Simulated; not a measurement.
# WN2 (P-6m2): bands and what follows from them, part 2 of 2

What do the bands of WN2 (P-6m2) imply? The runs give effective masses and transport coefficients.

DFT PBE, scalar-relativistic, plane waves, PAW. Earlier steps stand in the parts before.

### Step 4. Levels about the band edges

input.yaml

```yaml
crystal:
  lattice:
    - [2.9164103312, -1.0e-10, 0.0]
    - [-1.4582051655, 2.5256854347, 0.0]
    - [0.0, 0.0, 3.9011068697]
  atoms:
    - { symbol: "N", position: [0.0, 0.0, 0.81824904] }
    - { symbol: "N", position: [0.0, 0.0, 0.18175096] }
    - { symbol: W, position: [0.6666666667, 0.3333333333, 0.5] }
basis:
  ecutwfc: 420
  ecutrho_ratio: 4
kpoints:
  mp_grid: { grid: [14, 14, 10] }
hamiltonian:
  xc: pbe
scf:
  occupations: { method: gaussian, width: 0.05 }
output:
  forces: true
  stress: true
  eigenvalues: true
  eigenstates:
    kpoints:
      - [0.333333333, 0.333333333, -0.5]
      - [0.338903267, 0.330548367, -0.5]
      - [0.3277634, 0.3361183, -0.5]
      - [0.333333333, 0.338157037, -0.5]
      - [0.333333333, 0.328509629, -0.5]
      - [0.333333333, 0.333333333, -0.492549435]
      - [0.333333333, 0.333333333, -0.507450565]
      - [0.337271871, 0.334774938, -0.5]
      - [0.329394796, 0.331891728, -0.5]
      - [0.337271871, 0.331364064, -0.494731655]
      - [0.329394796, 0.335302602, -0.505268345]
      - [0.333333333, 0.336744207, -0.494731655]
      - [0.333333333, 0.32992246, -0.505268345]
      - [0.336549136, 0.334510399, -0.495698414]
      - [0.330117531, 0.332156268, -0.504301586]
      - [0.268551789, 0.268581088, -0.500034146]
      - [0.274121723, 0.265796121, -0.500034146]
      - [0.262981856, 0.271366054, -0.500034146]
      - [0.268551789, 0.273404792, -0.500034146]
      - [0.268551789, 0.263757384, -0.500034146]
      - [0.268551789, 0.268581088, -0.492583581]
      - [0.268551789, 0.268581088, -0.507484711]
      - [0.272490327, 0.270022693, -0.500034146]
      - [0.264613252, 0.267139483, -0.500034146]
      - [0.272490327, 0.266611819, -0.494765801]
      - [0.264613252, 0.270550357, -0.505302491]
      - [0.268551789, 0.271991961, -0.494765801]
      - [0.268551789, 0.265170214, -0.505302491]
      - [0.271767592, 0.269758153, -0.49573256]
      - [0.265335987, 0.267404022, -0.504335732]
    de_dk: true
    e_range: [-1.129706312572, 1.203519244403]
```

Started as:

```console
$ dft run input.yaml --threads 4 --pin off --max-ram 9216MiB --backend cpu --events-out ev --progress --plain --runs-dir out
```

The program printed:

```text
Warning: RAYON_NUM_THREADS=4 ignored (pool sized by the plan → 4); use --threads N
Engine: dft, x86_64-unknown-linux-gnu
Pseudopotentials: kind: paw
Pseudopotential: N, paw, valence charge 5, recommended cutoff 420 eV (normal), N.paw
Pseudopotential: W, paw, valence charge 14, recommended cutoff 420 eV (normal), W.paw
Functional definition: PBE
  parameter kappa = 0.804
  parameter beta = 0.06672455060314922
  exchange = pbe_x(kappa = kappa, mu = beta*pi^2/3)
  correlation = pbe_c(beta = beta)
Crystal: 3 atoms, lattice volume = 28.735 Å³
Basis set: ecut = 420 eV, 565 PW (Γ), exchange–correlation on 40×40×54 points (8 copies of the dense FFT grid, shifted against one another)
Bands: 16, of which v1, the nominal top of the filled ones, is band 12 counted from 1 (11 counted from 0)
Symmetry: 12 space group operations
Space group: P-6m2 (ITA 187), of the structure as read, at distance tolerance 3.1e-5 Å
k-points: 144 of 1960 (time reversal used)
Non-local potential: N, projectors of the file, l = 0: 2, l = 1: 2, l = 2: 1
Non-local potential: W, projectors of the file, l = 0: 3, l = 1: 2, l = 2: 2, l = 3: 1
PAW form: soft (Blöchl's): semilocal exchange-correlation on the pseudo side does not see the compensation charge
PAW one-centre angular grid: N, 110 points (default); XC on 64 Gauss nodes
PAW one-centre angular grid: W, 590 points (default); XC on 64 Gauss nodes
Initial density: superposition of atomic densities (neutral atoms: chi_scale 0, normalization atom), corrected by the library's trained network
Initial wavefunctions: pseudopotential atomic-orbital guess
Functional: x = pbe(κ = 0.804, μ = 0.2195149727645171), c = pbe(β = 0.06672455060314922)
SCF iter   1: F=—  HF=-11153.612156 eV  |F-HF|=—  |Δ(HF+E_count)|=         —  Δρ=1.05e-2  dr2=1.62e-2  ethr=1.77e-3  ⟨swp⟩=6.0  Hψ=12346  notcnv=0
preconditioner: auto → none  [insulator: Δε(μ)=1.220 eV  Ē_g=11.862 eV  σ=0.050 eV  W_gap=1.00  n_scr=8 (ndim 8)  ℏωp=27.7 eV  f_vac=0.001  D(μ)=0.00/eV (n_scr^D=0)  ε∞_Penn≈6.5]
SCF iter   2: F=—  HF=-11153.612335 eV  |F-HF|=—  |Δ(HF+E_count)|=   1.80e-4  Δρ=5.05e-3  dr2=2.85e-3  ethr=6.73e-5  ⟨swp⟩=1.1  Hψ=3471  notcnv=0
SCF iter   3: F=—  HF=-11153.613081 eV  |F-HF|=—  |Δ(HF+E_count)|=   7.46e-4  Δρ=5.82e-4  dr2=6.47e-5  ethr=1.19e-5  ⟨swp⟩=1.8  Hψ=2867  notcnv=0
SCF iter   4: F=—  HF=-11153.613074 eV  |F-HF|=—  |Δ(HF+E_count)|=   6.76e-6  Δρ=1.25e-4  dr2=1.18e-6  ethr=2.70e-7  ⟨swp⟩=2.0  Hψ=3329  notcnv=0
SCF iter   5: F=—  HF=-11153.613078 eV  |F-HF|=—  |Δ(HF+E_count)|=   3.53e-6  Δρ=2.32e-5  dr2=4.18e-8  ethr=4.91e-9  ⟨swp⟩=2.0  Hψ=3865  notcnv=0
SCF iter   6: F=—  HF=-11153.613078 eV  |F-HF|=—  |Δ(HF+E_count)|=   3.28e-8  Δρ=3.38e-6  dr2=1.23e-9  ethr=1.74e-10  ⟨swp⟩=2.1  Hψ=3458  notcnv=0
SCF iter   7: F=—  HF=-11153.613078 eV  |F-HF|=—  |Δ(HF+E_count)|=  9.30e-10  Δρ=3.83e-7  dr2=1.41e-11  ethr=5.11e-12  ⟨swp⟩=2.0  Hψ=3698  notcnv=0
SCF iter   8: F=-11153.613078 eV  HF=-11153.613078 eV  |F-HF|=1.82e-12  |Δ(HF+E_count)|=  2.55e-11  Δρ=5.31e-8  dr2=3.31e-13  ethr=1.00e-12  ⟨swp⟩=6.3  Hψ=10344  notcnv=0
SCF 1 converged in 8 iterations: F = -11153.613078 eV  dr2 = 3.31e-13
NSCF: frozen V_eff on 30 k-points
SCF converged after 8 iterations
Free energy (F): -11153.613078 eV
Harris-Foulkes:  -11153.613078 eV  (|F-HF|=1.82e-12)
Internal energy: -11153.613078 eV  (E = F + TS)
E sigma→0 (E₀):  -11153.613078 eV
Fermi energy:    18.210626 eV
--- Per-component energies (eV) ---
  E_band       = -87.283537
  E_kinetic    = 715.500300
  E_local      = -1062.699487  (includes V_loc(G=0)·N_el)
  E_nonlocal   = 90.145433
  E_hartree    = 362.409102
  E_xc         = -387.452455
  E_vxc        = -392.073222  (∫ρ·V_xc dr)
  E_paw        = -8816.777436  (= ΣΔE_a)
  E_vpaw       = -162.974910  (= ΣTr[D̂ρ^β])
  E_aug_tail   = 0.000148  (compensation charges beyond the density's cutoff)
  E_ewald      = -2054.738683
  E_smearing   = -0.000000  (= −TS)
  E_closure    = 0.000000  (closes the sum)
  Σ components = -11153.613078   (vs F -11153.613078, Δ=0.00e0)
--- Forces (eV/Å), atoms counted from 1 ---
  atom   1  N      0.00000000    -0.00000000     0.03829180
  atom   2  N     -0.00000000    -0.00000000    -0.03829180
  atom   3  W      0.00000000     0.00000000     0.00000000
  max |Σ_I F_I| component: 1.30e-16 eV/Å
--- Stress (GPa, compression-positive) ---
        3.022129      -0.000000       0.000000
       -0.000000       3.022129       0.000000
        0.000000       0.000000       3.986756
  P = ⅓ Tr σ = 3.3437 GPa (33.437 kbar)
--- Band table (eV; the first three rows and the last of 144) ---
  k-point 0: bands = ["-57.0378", "-21.2750", "-21.0608", "-21.0608", "-3.0296", "5.6923", "6.4725", "11.5921", "11.5921", "15.5737", "15.5737", "16.5409", "19.0418", "19.0418", "21.2088", "21.9775"]
  k-point 1: bands = ["-57.0377", "-21.2787", "-21.0607", "-21.0607", "-2.9540", "4.7857", "7.4520", "11.6472", "11.6472", "15.3475", "15.3475", "16.4674", "19.2540", "19.2540", "21.2417", "21.9480"]
  k-point 2: bands = ["-57.0376", "-21.2883", "-21.0603", "-21.0603", "-2.7408", "3.6846", "8.7737", "11.8098", "11.8098", "14.8204", "14.8204", "16.1959", "19.6923", "19.6923", "21.3841", "21.9160"]
  k-point 143: bands = ["-56.9719", "-21.7200", "-21.5549", "-21.1156", "-1.6244", "4.1119", "8.9122", "10.2861", "11.5849", "13.5122", "14.4164", "17.5990", "19.1034", "19.8360", "22.0841", "23.2166"]
```

It took 5.1 s on 4 threads of Intel Xeon at 2.50GHz (Skylake/Cascade Lake), shared host; peak memory 0.41 GiB.

Read off: volume 9.578 Å³/atom, pressure 3.34 GPa, gap on the mesh 1.22 eV.

### Step 5. Masses at the band edges

Effective masses from the curvatures, in electron masses (holes for the valence edge):

| edge | band from the edge | degeneracy | x | y | z | [110] | [111] |
| --- | --- | --- | --- | --- | --- | --- | --- |
| valence | 1 | 1 | 0.46 | 0.44 | 0.32 | 0.45 | 0.41 |
| conduction | 1 | 1 | 0.32 | 0.48 | 1.31 | 0.58 | 0.71 |

The edges lie at k = (0.33, 0.33, -0.50) and (0.27, 0.27, -0.50).

### Step 6. States of the whole zone by energy, transport at constant relaxation time

input.yaml

```yaml
crystal:
  lattice:
    - [2.9164103312, -1.0e-10, 0.0]
    - [-1.4582051655, 2.5256854347, 0.0]
    - [0.0, 0.0, 3.9011068697]
  atoms:
    - { symbol: "N", position: [0.0, 0.0, 0.81824904] }
    - { symbol: "N", position: [0.0, 0.0, 0.18175096] }
    - { symbol: W, position: [0.6666666667, 0.3333333333, 0.5] }
basis:
  ecutwfc: 420
  ecutrho_ratio: 4
kpoints:
  mp_grid: { grid: [14, 14, 10] }
hamiltonian:
  xc: pbe
scf:
  occupations: { method: gaussian, width: 0.05 }
output:
  forces: true
  stress: true
  eigenvalues: true
  states_by_energy: { minimum_broadening: 0.05 }
```

Started as:

```console
$ dft run input.yaml --threads 4 --pin off --max-ram 9216MiB --backend cpu --events-out ev --progress --plain --runs-dir out
```

The program printed:

```text
Warning: RAYON_NUM_THREADS=4 ignored (pool sized by the plan → 4); use --threads N
[... 9 set-up lines as earlier in the session ...]
Crystal: 3 atoms, lattice volume = 28.735 Å³
Basis set: ecut = 420 eV, 565 PW (Γ), exchange–correlation on 40×40×54 points (8 copies of the dense FFT grid, shifted against one another)
Bands: 16, of which v1, the nominal top of the filled ones, is band 12 counted from 1 (11 counted from 0)
[... 2 set-up lines as earlier in the session ...]
k-points: 144 of 1960 (time reversal used)
[... 8 set-up lines as earlier in the session ...]
SCF iter   1: F=—  HF=-11153.612156 eV  |F-HF|=—  |Δ(HF+E_count)|=         —  Δρ=1.05e-2  dr2=1.62e-2  ethr=1.77e-3  ⟨swp⟩=6.0  Hψ=12346  notcnv=0
preconditioner: auto → none  [insulator: Δε(μ)=1.220 eV  Ē_g=11.862 eV  σ=0.050 eV  W_gap=1.00  n_scr=8 (ndim 8)  ℏωp=27.7 eV  f_vac=0.001  D(μ)=0.00/eV (n_scr^D=0)  ε∞_Penn≈6.5]
SCF iter   2: F=—  HF=-11153.612335 eV  |F-HF|=—  |Δ(HF+E_count)|=   1.80e-4  Δρ=5.05e-3  dr2=2.85e-3  ethr=6.73e-5  ⟨swp⟩=1.1  Hψ=3471  notcnv=0
SCF iter   3: F=—  HF=-11153.613081 eV  |F-HF|=—  |Δ(HF+E_count)|=   7.46e-4  Δρ=5.82e-4  dr2=6.47e-5  ethr=1.19e-5  ⟨swp⟩=1.8  Hψ=2867  notcnv=0
SCF iter   4: F=—  HF=-11153.613076 eV  |F-HF|=—  |Δ(HF+E_count)|=   4.64e-6  Δρ=1.25e-4  dr2=1.18e-6  ethr=2.70e-7  ⟨swp⟩=2.0  Hψ=3325  notcnv=0
iter 5 did not close the SCF: its close was put off for the readings that it lacked (scf_convergence_deferred on its scf_iter line)
SCF iter   5: F=-11153.613078 eV  HF=-11153.613078 eV  |F-HF|=2.65e-8  |Δ(HF+E_count)|=   1.41e-6  Δρ=2.32e-5  dr2=4.18e-8  ethr=4.90e-9  ⟨swp⟩=2.0  Hψ=3857  notcnv=0
SCF iter   6: F=-11153.613078 eV  HF=-11153.613078 eV  |F-HF|=5.33e-10  |Δ(HF+E_count)|=   3.29e-8  Δρ=3.43e-6  dr2=1.26e-9  ethr=1.74e-10  ⟨swp⟩=3.1  Hψ=8804  notcnv=0
SCF 1 converged in 6 iterations: F = -11153.613078 eV  dr2 = 1.26e-9
NSCF: frozen V_eff on 8 k-points
SCF converged after 6 iterations
Free energy (F): -11153.613078 eV
Harris-Foulkes:  -11153.613078 eV  (|F-HF|=5.33e-10)
Internal energy: -11153.613078 eV  (E = F + TS)
E sigma→0 (E₀):  -11153.613078 eV
Fermi energy:    18.210616 eV
--- Per-component energies (eV) ---
  E_band       = -87.283925
  E_kinetic    = 715.500477
  E_local      = -1062.699808  (includes V_loc(G=0)·N_el)
  E_nonlocal   = 90.145536
  E_hartree    = 362.409223
  E_xc         = -387.452479
  E_vxc        = -392.073246  (∫ρ·V_xc dr)
  E_paw        = -8816.777494  (= ΣΔE_a)
  E_vpaw       = -162.974955  (= ΣTr[D̂ρ^β])
  E_aug_tail   = 0.000148  (compensation charges beyond the density's cutoff)
  E_ewald      = -2054.738683
  E_smearing   = -0.000000  (= −TS)
  E_closure    = 0.000000  (closes the sum)
  Σ components = -11153.613078   (vs F -11153.613078, Δ=0.00e0)
--- Forces (eV/Å), atoms counted from 1 ---
  atom   1  N     -0.00000000    -0.00000000     0.03830867
  atom   2  N     -0.00000000    -0.00000000    -0.03830867
  atom   3  W      0.00000000     0.00000000     0.00000000
  max |Σ_I F_I| component: 7.40e-17 eV/Å
--- Stress (GPa, compression-positive) ---
        3.022215      -0.000000       0.000000
        0.000000       3.022215       0.000000
        0.000000       0.000000       3.986539
  P = ⅓ Tr σ = 3.3437 GPa (33.437 kbar)
--- Band table (eV; the first three rows and the last of 144) ---
  k-point 0: bands = ["-57.0378", "-21.2751", "-21.0609", "-21.0609", "-3.0296", "5.6922", "6.4725", "11.5921", "11.5921", "15.5737", "15.5737", "16.5409", "19.0418", "19.0418", "21.2088", "21.9774"]
  k-point 1: bands = ["-57.0378", "-21.2787", "-21.0607", "-21.0607", "-2.9541", "4.7857", "7.4520", "11.6472", "11.6472", "15.3475", "15.3475", "16.4674", "19.2540", "19.2540", "21.2417", "21.9480"]
  k-point 2: bands = ["-57.0377", "-21.2883", "-21.0603", "-21.0603", "-2.7408", "3.6846", "8.7737", "11.8097", "11.8097", "14.8204", "14.8204", "16.1959", "19.6923", "19.6923", "21.3841", "21.9160"]
  k-point 143: bands = ["-56.9719", "-21.7200", "-21.5549", "-21.1156", "-1.6244", "4.1119", "8.9122", "10.2861", "11.5849", "13.5122", "14.4164", "17.5990", "19.1034", "19.8360", "22.0841", "23.2166"]
```

Wall time 2 min (4 threads of Intel Xeon at 2.50GHz (Skylake/Cascade Lake), shared host); peak memory 0.98 GiB.

This gives: volume 9.578 Å³/atom, pressure 3.34 GPa, gap on the mesh 1.22 eV.

A script then sums the file of states by energy over Fermi windows, for rigid-band transport at a constant relaxation time τ. Negative carriers are holes, and the chemical potential counts from the run's Fermi level:

| T (K) | electrons added (10¹⁹ cm⁻³) | chemical potential (eV) | σ/τ xx (10²⁰/Ω m s) | Seebeck xx (μV/K) | Seebeck zz (μV/K) | Lorenz xx (10⁻⁸ V²/K²) |
| --- | --- | --- | --- | --- | --- | --- |
| 600 | 1 | 0.416 | 0.00665 | -473 | -492 | 1.88 |
| 600 | -1 | -0.456 | 0.00537 | 345 | 342 | 1.84 |
| 600 | 10 | 0.543 | 0.0659 | -279 | -297 | 1.92 |
| 600 | -10 | -0.609 | 0.0527 | 162 | 158 | 1.97 |
| 600 | 100 | 0.728 | 0.605 | -116 | -137 | 2.15 |
| 600 | -100 | -0.969 | 0.431 | 46 | 45 | 2.32 |
| 900 | 1 | 0.285 | 0.0061 | -534 | -559 | 1.92 |
| 900 | -1 | -0.367 | 0.00518 | 398 | 394 | 1.88 |
| 900 | 10 | 0.469 | 0.0605 | -338 | -364 | 1.89 |
| 900 | -10 | -0.573 | 0.0508 | 208 | 205 | 1.89 |
| 900 | 100 | 0.694 | 0.554 | -162 | -188 | 1.99 |
| 900 | -100 | -0.956 | 0.42 | 68 | 68 | 2.24 |

### Step 7. Outcome

What follows sums up all 2 parts.

```
                          quantity                                                   value
   mass at the valence edge, x y z                                          0.46 0.44 0.32
mass at the conduction edge, x y z                                          0.32 0.48 1.31
             largest S²σ/τ along x  at 900 K with 100 × 10¹⁹ cm⁻³ electrons, S = -162 μV/K
```

Electrons are heavier than the top holes: the harmonic means over x, y and z are 0.50 and 0.40. Among the cases computed, S²σ/τ along x is largest at 900 K for electron doping of 100 × 10¹⁹ cm⁻³. That is the edge of the range tried, not a located peak. The gap is the Kohn–Sham one, unshifted (where it is too small, thermally excited carriers are overstated). Spin–orbit coupling is left out, though the cell holds W; in elements this heavy it can shift levels and gaps by tenths of an eV.
